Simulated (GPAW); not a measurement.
# NbC (Niobocarbide) (Fm-3m) in GPAW: reference runs

How does NbC (Niobocarbide) come out in PBE? The cell is run as given.

All numbers are computed with GPAW 26.7.0; they aren't measurements. Logs are shortened: lines on timing, memory, paths and dates and some standing lists are left out, and cuts for length are marked. The log counts tension as positive stress, the text compression.

## (1) The structure

The structure is cubic, space group Fm-3m (No. 225). Conventional cell: a = 4.469 Å, b = 4.469 Å, c = 4.469 Å, α = 90.00°, β = 90.00°, γ = 90.00°. Around Nb (site symmetry m-3m) lie 6 C at 2.23 Å. C (site symmetry m-3m) is surrounded by 6 Nb at 2.23 Å.

## (2) Single point, PBE

run.py

```python
from ase import Atoms
from ase.dft.bandgap import bandgap
from ase.io import write
from ase.units import Bohr, GPa
from gpaw import GPAW, PW
from gpaw.elf import elf_from_dft_calculation

atoms = Atoms(['Nb', 'C'],
              cell=[[0.0, 2.23455, 2.23455],
                    [2.23455, 0.0, 2.23455],
                    [2.23455, 2.23455, 0.0]],
              scaled_positions=[[0.0, 0.0, 0.0],
                                [0.5, 0.5, 0.5]],
              pbc=True)

calc = GPAW(mode=PW(800),
            xc='PBE',
            kpts={'size': (10, 10, 10), 'gamma': True},
            occupations={'name': 'fermi-dirac', 'width': 0.05},
            nbands=19,
            convergence={'density': 1e-05, 'energy': 1e-05},
            maxiter=150,
            txt='gpaw.txt')
atoms.calc = calc
energy = atoms.get_potential_energy()
forces = atoms.get_forces()
stress = atoms.get_stress()
calc.write('gs.gpw')
write('result.traj', atoms)
print(f'Energy: {energy:.6f} eV')
print('Forces (eV/A):')
print(forces.round(4))
print('Stress (GPa):', (stress / GPa).round(3))
print('Fermi level:', round(calc.get_fermi_level(), 4), 'eV')
print(f'Gap: {bandgap(calc)[0]:.4f} eV, direct: {bandgap(calc, direct=True)[0]:.4f} eV')

# fields on the real-space grid
write('density.cube', atoms, data=calc.get_pseudo_density() * Bohr**3)
write('potential.cube', atoms, data=calc.get_electrostatic_potential())
write('elf.cube', atoms, data=elf_from_dft_calculation(calc).data)
```

Potentials or basis: GPAW PAW data sets (gpaw-data 1.2.1), pw.

Command:

```bash
> OMP_NUM_THREADS=1 python run.py
```

gpaw.txt:

```text
__  _  _
 | _ |_)|_||  |
 |__||  | ||/\| - 26.7.0

Input parameters:
  mode=PW(ecut=800.0),
  convergence={'density': 1e-05, 'energy': 1e-05},
  kpts=MonkhorstPack(size=(10, 10, 10), gamma=True),
  maxiter=150,
  nbands=19,
  occupations=Occupations(name='fermi-dirac', width=0.05),
  xc=XC(name='PBE')

Diagonalizing LCAO Hamiltonian
Converting LCAO to pw mode

              C

       Nb

Atoms  # Å, Bohr magnetons
|   | symbol |        x |        y |        z |    initial magnetic moments |
|---|--------|----------|----------|----------|-----------------------------|
| 0 |     Nb | 0.000000 | 0.000000 | 0.000000 | ( 0.0000,  0.0000,  0.0000) |
| 1 |      C | 2.234550 | 2.234550 | 2.234550 | ( 0.0000,  0.0000,  0.0000) |

Unit cell  # Å
| periodic |        x |        y |        z |  lengths |    angles |
|----------|----------|----------|----------|----------|-----------|
|      yes | 0.000000 | 2.234550 | 2.234550 | 3.160131 | 60.000000 |
|      yes | 2.234550 | 0.000000 | 2.234550 | 3.160131 | 60.000000 |
|      yes | 2.234550 | 2.234550 | 0.000000 | 3.160131 | 60.000000 |

Number of symmetries: 48
Symmetry operations  # r_c * U_cc + t_c -> r_c
|    | kind |            matrix            |
|----|------|------------------------------|
|  0 |  σ   |  1, 0, 0,  1, 0,-1,  1,-1, 0 |
|  1 |  C2  |  1, 0, 0,  1,-1, 0,  1, 0,-1 |
|  2 |  E   |  1, 0, 0,  0, 1, 0,  0, 0, 1 |
|  3 |  σ   |  1, 0, 0,  0, 0, 1,  0, 1, 0 |
|  4 |  C4  |  1, 0,-1,  1, 0, 0,  1,-1, 0 |
|  5 |  S6  |  1, 0,-1,  1,-1, 0,  1, 0, 0 |
|  6 |  σ   |  1, 0,-1,  0, 1,-1,  0, 0,-1 |
|  7 |  C3  |  1, 0,-1,  0, 0,-1,  0, 1,-1 |
|  8 |  S6  |  1,-1, 0,  1, 0, 0,  1, 0,-1 |
|  9 |  C4  |  1,-1, 0,  1, 0,-1,  1, 0, 0 |
| 10 |  C3  |  1,-1, 0,  0,-1, 1,  0,-1, 0 |
| 11 |  σ   |  1,-1, 0,  0,-1, 0,  0,-1, 1 |
| 12 |  σ   |  0, 1, 0,  1, 0, 0,  0, 0, 1 |
| 13 |  C4  |  0, 1, 0,  0, 1,-1, -1, 1, 0 |
| 14 |  C3  |  0, 1, 0,  0, 0, 1,  1, 0, 0 |
| 15 |  S6  |  0, 1, 0, -1, 1, 0,  0, 1,-1 |
| 16 |  C2  |  0, 1,-1,  1, 0,-1,  0, 0,-1 |
| 17 |  σ   |  0, 1,-1,  0, 1, 0, -1, 1, 0 |
| 18 |  S4  |  0, 1,-1,  0, 0,-1,  1, 0,-1 |
| 19 |  C4  |  0, 1,-1, -1, 1, 0,  0, 1, 0 |
| 20 |  C3  |  0, 0, 1,  1, 0, 0,  0, 1, 0 |
| 21 |  σ   |  0, 0, 1,  0, 1, 0,  1, 0, 0 |
| 22 |  S6  |  0, 0, 1,  0,-1, 1, -1, 0, 1 |
| 23 |  C4  |  0, 0, 1, -1, 0, 1,  0,-1, 1 |
| 24 |  S4  |  0, 0,-1,  1, 0,-1,  0, 1,-1 |
| 25 |  C3  |  0, 0,-1,  0, 1,-1,  1, 0,-1 |
| 26 |  C2  |  0, 0,-1,  0,-1, 0, -1, 0, 0 |
| 27 |  S6  |  0, 0,-1, -1, 0, 0,  0,-1, 0 |
| 28 |  S4  |  0,-1, 1,  1,-1, 0,  0,-1, 0 |
| 29 |  C4  |  0,-1, 1,  0, 0, 1, -1, 0, 1 |
| 30 |  C2  |  0,-1, 1,  0,-1, 0,  1,-1, 0 |
| 31 |  σ   |  0,-1, 1, -1, 0, 1,  0, 0, 1 |
| 32 |  C3  |  0,-1, 0,  1,-1, 0,  0,-1, 1 |
| 33 |  S6  |  0,-1, 0,  0, 0,-1, -1, 0, 0 |
| 34 |  S4  |  0,-1, 0,  0,-1, 1,  1,-1, 0 |
| 35 |  C2  |  0,-1, 0, -1, 0, 0,  0, 0,-1 |
| 36 |  C2  | -1, 1, 0,  0, 1, 0,  0, 1,-1 |
| 37 |  S6  | -1, 1, 0,  0, 1,-1,  0, 1, 0 |
| 38 |  S4  | -1, 1, 0, -1, 0, 1, -1, 0, 0 |
| 39 |  C3  | -1, 1, 0, -1, 0, 0, -1, 0, 1 |
| 40 |  S6  | -1, 0, 1,  0, 0, 1,  0,-1, 1 |
| 41 |  C2  | -1, 0, 1,  0,-1, 1,  0, 0, 1 |
| 42 |  C3  | -1, 0, 1, -1, 1, 0, -1, 0, 0 |
| 43 |  S4  | -1, 0, 1, -1, 0, 0, -1, 1, 0 |
| 44 |  C2  | -1, 0, 0,  0, 0,-1,  0,-1, 0 |
| 45 |  i   | -1, 0, 0,  0,-1, 0,  0, 0,-1 |
| 46 |  σ   | -1, 0, 0, -1, 1, 0, -1, 0, 1 |
| 47 |  C2  | -1, 0, 0, -1, 0, 1, -1, 1, 0 |

BZ-sampling:
  Number of BZ points: 1000
  Number of IBZ points: 47

  Monkhorst-Pack size: [10, 10, 10]
  Monkhorst-Pack shift: [0.05, 0.05, 0.05]

K-points  # in reciprocal-cell coordinates
|     |                                coordinates |     weight |
|-----|--------------------------------------------|------------|
|   0 | (  0.00000000,   0.00000000,   0.00000000) | 0.00100000 |
|   1 | (  0.10000000,   0.10000000,   0.00000000) | 0.00600000 |
|   2 | (  0.10000000,   0.10000000,   0.10000000) | 0.00800000 |
|   3 | (  0.20000000,   0.10000000,   0.10000000) | 0.01200000 |
|   4 | (  0.20000000,   0.20000000,   0.00000000) | 0.00600000 |
|   5 | (  0.20000000,   0.20000000,   0.10000000) | 0.02400000 |
|   6 | (  0.20000000,   0.20000000,   0.20000000) | 0.00800000 |
|   7 | (  0.30000000,   0.20000000,   0.10000000) | 0.02400000 |
|   8 | (  0.30000000,   0.20000000,   0.20000000) | 0.02400000 |
|   9 | (  0.30000000,   0.30000000,   0.00000000) | 0.00600000 |
| ... |                                            |            |
|  46 | (  0.50000000,   0.50000000,   0.50000000) | 0.00400000 |

Plane wave coefficients: 1167
Cutoff: 800.0 eV

Spin-components: 1 (collinear spins)
Bands:           19
Projectors:      11
Spin-degeneracy: 2
Datatype:        complex128

Density:
  Valence electrons: 17.0
  Components: 1
  Grid points: [21 21 21]
  Charge: 0.0  # |e|

Potential:
  Grid points: [21 21 21]

species:
  Nb:
    name:    Niobium
    Z:       41.0
    valence: 13
    core:    28
    charge:  0.0  # [|e|]
    compensation charges:
      type: gauss
      rc: 0.40  # [Å]
      lmax: 2
    cutoffs:
      filter: 2.35  # [Å]
      core: 1.51  # [Å]
    projectors
    | kind |    occ | energy [eV] | rcut [Å] |
    |------|--------|-------------|----------|
    |   4s |  2.000 |     -58.361 |    1.323 |
    |   5s |  1.000 |      -3.980 |    1.323 |
    |   4p |  6.000 |     -34.526 |    1.323 |
    |   5p |  0.000 |      -1.111 |    1.323 |
    |   4d |  4.000 |      -3.041 |    1.244 |
    |    d |        |      24.171 |    1.244 |

    Using partial waves for Nb as LCAO basis

  C:
    name:    Carbon
    Z:       6.0
    valence: 4
    core:    2
    charge:  0.0  # [|e|]
    compensation charges:
      type: gauss
      rc: 0.20  # [Å]
      lmax: 2
    cutoffs:
      filter: 1.14  # [Å]
      core: 1.14  # [Å]
    projectors
    | kind |    occ | energy [eV] | rcut [Å] |
    |------|--------|-------------|----------|
    |   2s |  2.000 |     -13.751 |    0.635 |
    |   2p |  2.000 |      -5.284 |    0.635 |
    |    s |        |      13.461 |    0.635 |
    |    p |        |      21.927 |    0.635 |
    |    d |        |       0.000 |    0.635 |

    Using partial waves for C as LCAO basis

Reference energy: -104933.775905  # eV

eigensolver:
  PPCG
  Converge bands: occupied
  niter=2

density mixing:
  MSR1-Mixer
  Pratt-step length: 0.05
  Maximum mixing coefficient: 0.75
  Old densities: 10
  SVD Regularization: 0.005
  Good broyden scale: 1.0
  Trust region scale: 1.0
  Backstep threshold: 4.0
  History deletion threshold: 6.0
  Fourier metric: weight=20.0, sigma=0.015

occupation numbers:
  Fermi-Dirac:
    width: 0.0500  # eV

poisson solver:
  ecut: 6400.0  # eV

xc functional:
[... 9 lines left out ...]
|iter     | |      energy | eigst |  dens |
|---------|-|-------------|-------|-------|
|iter:   1| |  -24.597583 | +0.09 |       |
|iter:   2| |  -23.434066 | -2.17 | -0.73 |
|iter:   3| |  -20.765270 | -1.09 | -0.80 |
|iter:   4| |  -20.734906 | -2.74 | -1.56 |
|iter:   5| |  -20.736286 | -2.91 | -1.82 |
|iter:   6| |  -20.735073 | -4.38 | -2.49 |
|iter:   7| |  -20.735099 | -6.19 | -3.19 |
|iter:   8| |  -20.735100c| -7.49c| -3.92 |
|iter:   9| |  -20.735100c| -8.21c| -4.72 |
|iter:  10| |  -20.735100c| -9.54c| -5.78c|

Converged in 10 steps
Energy contributions relative to reference atoms: (reference = -104933.775905)

Energy contributions:
  Kinetic:           8.874554
  Coulomb:         -14.492084
  Zero:             -0.102552
  External:          0.000000
  Xc:              -15.013595
  Entropy:          -0.002847
  Spinorbit:         0.000000
  ----------------------------
  Free energy:     -20.736524
  Extrapolated:    -20.735100

dipole moment: (-16.369329, -16.369329, -16.369329)  # |e|*Ang

Fermi level: 13.229
Eigenvalues  # (at kpt = [0.000, 0.000, 0.000])
| band index |      eig [eV] | occ [0-2] |
|------------|---------------|-----------|
|          0 |       -42.485 |     2.000 |
|        ... |               |           |
|          3 |       -18.234 |     2.000 |
|          4 |        -0.132 |     2.000 |
|          5 |        11.984 |     2.000 |
|          6 |        11.984 |     2.000 |
|          7 |        11.984 |     2.000 |
|          8 |        13.079 |     1.906 |
[... 8 lines left out ...]
|         17 |        35.428 |     0.000 |
|         18 |        39.704 |     0.000 |

No gap
No difference between direct/indirect transitions

Forces  # eV/Ang
|       x |        y |        z |
|---------|----------|----------|
| 0.00000 | -0.00000 |  0.00000 |  # Nb   0
| 0.00000 |  0.00000 | -0.00000 |  # C    1

Stress tensor  # eV/Ang^3
|         x |         y |         z |
|-----------|-----------|-----------|
| -0.010008 |  0.000000 |  0.000000 |
|  0.000000 | -0.010008 |  0.000000 |
|  0.000000 |  0.000000 | -0.010008 |

# Writing to gs.gpw (mode='')
```

Run time: 23 s. Hardware: 1 thread of Arm Neoverse V2, shared host; peak memory 0.16 GiB.

Results:

```yaml
Free_energy: -20.7365 eV
Pressure: 1.6 GPa
Band_gap_on_the_k_mesh: none (metal or under the smearing width)
```
